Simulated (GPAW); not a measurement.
Runs of GPAW 26.7.0 on InTe. The structure is cubic, space group Fm-3m (No. 225). The conventional cell has a = 6.160 Å, b = 6.160 Å, c = 6.160 Å, α = 90.00°, β = 90.00°, γ = 90.00°. Te (site symmetry m-3m) has 6 In at 3.08 Å as nearest neighbours. In (site symmetry m-3m) has 6 Te at 3.08 Å as nearest neighbours. 

```tsv
task	level	potentials or basis	spin	k mesh	cutoff (eV)	maxiter	band path	band points	spin axis theta (degrees)	spin axis phi (degrees)	mesh quality	gap on the mesh (eV)	V0 of scaled cells (Å³/atom)	B0 (GPa)
equation of state	PBEsol	PAW data sets generated in the run's folder for this functional, pw	off	6 × 6 × 6	600	150	-	-	-	-	not flagged	-	29.01	(a)
equation of state	PBEsol+D3(BJ)	PAW data sets generated in the run's folder for this functional, pw	off	6 × 6 × 6	600	150	-	-	-	-	not flagged	-	27.73	56
single point	B3LYP	GPAW PAW data sets (gpaw-data 1.2.1), pw	off	3 × 3 × 3	450	60	-	-	-	-	coarse	none	-	-
single point	TB-mBJ	GPAW PAW data sets for LDA (gpaw-data 1.2.1), pw	off	6 × 6 × 6	600	150	-	-	-	-	not flagged	none	-	-
```

Alike in all rows: cell as given; smearing fermi-dirac 0.05 eV.

Fill in the values left out.

(a) 48.

Caveats: some runs use coarse meshes; the PAW data sets were made with another functional, which shifts forces and pressure a little (some runs); exact exchange converges slowly with the k mesh, and this mesh is small (some runs); a model potential gives levels but no total energy (some runs).

A k mesh can miss the band edges, and the runs leave out spin-orbit coupling on In, Te.

A gap of «none» marks a metal or a gap under the smearing width.

Runs at the PBE level aren't shown here.

Wall-clock times with 2 atoms in the input: TB-mBJ single point, 32 s; PBEsol+D3(BJ) equation of state, 55 s; PBEsol equation of state, 73 s; B3LYP single point, 15 min. They ran on one thread of Arm Neoverse V1 or Intel Xeon Platinum 8488C (Sapphire Rapids). This isn't a like-for-like benchmark. The hosts were shared with other jobs.
